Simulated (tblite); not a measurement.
## ZnS: one setting at a time in tblite

Simulated with tblite 0.8.0. This is a test of settings. The cell began as a measured structure and was relaxed with r2SCAN in plane waves (unnamed code). All runs are without spin polarisation.

The symmetry is F-43m (No. 216, cubic); a = 5.388 Å in the conventional setting, 19.55 Å³ an atom. Zn is surrounded by 4 S at 2.33 Å; S is surrounded by 4 Zn at 2.33 Å.

The base run uses GFN2-xTB on a cluster of 64 atoms.

```python
import json
from ase import Atoms
from ase.build import make_supercell
from ase.units import Bohr, GPa, Hartree
from tblite.interface import Calculator

atoms = Atoms(['Zn', 'S'],
              cell=[[0.0, 2.69409556, 2.69409556], [2.69409556, 0.0, 2.69409556], [2.69409556, 2.69409556, 0.0]],
              scaled_positions=[[0.25, 0.25, 0.25], [0.0, 0.0, 0.0]],
              pbc=True)
cluster = make_supercell(atoms, [[-2, 2, 2], [-2, -2, 2], [2, -2, 2]])
calc = Calculator('GFN2-xTB', cluster.numbers, cluster.positions / Bohr, lattice=cluster.cell[:] / Bohr, periodic=cluster.pbc)
calc.set('temperature', 0.02 / Hartree)
calc.set('max-iter', 150)
res = calc.singlepoint()
levels = res.get('orbital-energies') * Hartree
nv = round(res.get('orbital-occupations').sum() / 2)
cells = len(cluster) // len(atoms)
out = {'energy_per_cell': res.get('energy') * Hartree / cells, 'homo': levels[nv - 1], 'lumo': levels[nv],
       'stress': (-res.get('virial') * Hartree / cluster.get_volume() / GPa).tolist(), 'charges': res.get('charges')[:len(atoms)].tolist(), 'electrons': 2 * nv / cells}
json.dump(out, open('results.json', 'w'))
for key, value in out.items():
    print(key, value)
```

Command: `python run.py`. It took 3.8 s on 1 thread of Arm Neoverse V2, on a shared host, peak memory 0.12 GiB.

It converged with a gap of 1.37 eV and a pressure of 3.56 GPa (positive in compression). xTB was fitted to molecules, so gaps, charges and pressures of solids can be far off.

Each further run moved one setting: mixer-damping (damping of the charge mixer); method (Hamiltonian); temperature (electronic temperature in eV); max-iter (limit on cycles); cluster (size of the cluster in conventional cells). Changes are from the base run, which isn't itself converged in every setting; energies of another Hamiltonian, functional, basis or charge aren't compared, and those at a high electronic temperature are mostly its entropy term.

```
                          setting   how it ended  gap change (eV)  energy change (meV/atom)  pressure change (GPa)  time (s)
              mixer-damping = 0.7      converged             0.00                       0.0                   0.00       3.7
               method = IPEA1-xTB      converged             0.74                         –                  -3.95       2.1
                temperature = 0.1      converged             0.00                       0.0                   0.01       3.8
   max-iter = 5 (poor on purpose)  not converged                –                         –                      –       3.5
cluster = 1x1x1 (poor on purpose)      converged            -0.89                     525.5                  -0.04      0.97
```

mixer-damping = 0.7 changes nothing that matters here. temperature = 0.1 changes nothing that matters here. With max-iter = 5 the cycle ended unconverged.

The end of the log, shortened, for max-iter = 5:

```
------------------------------------------------------------
  cycle        total energy    energy error   density error
------------------------------------------------------------
      1     -106.8199315058  -1.0712816E+02   4.4738594E-01
      2     -120.9076436607  -1.4087712E+01   2.3670097E-01
      3     -124.4241109189  -3.5164673E+00   1.1187397E-01
      4     -123.7615385569   6.6257236E-01   1.0282847E-01
      5     -124.9032229586  -1.1416844E+00   5.1846009E-02
------------------------------------------------------------
 total:                                   2.928 sec
tblite.exceptions.TBLiteRuntimeError: SCF not converged in 5 cycles
```
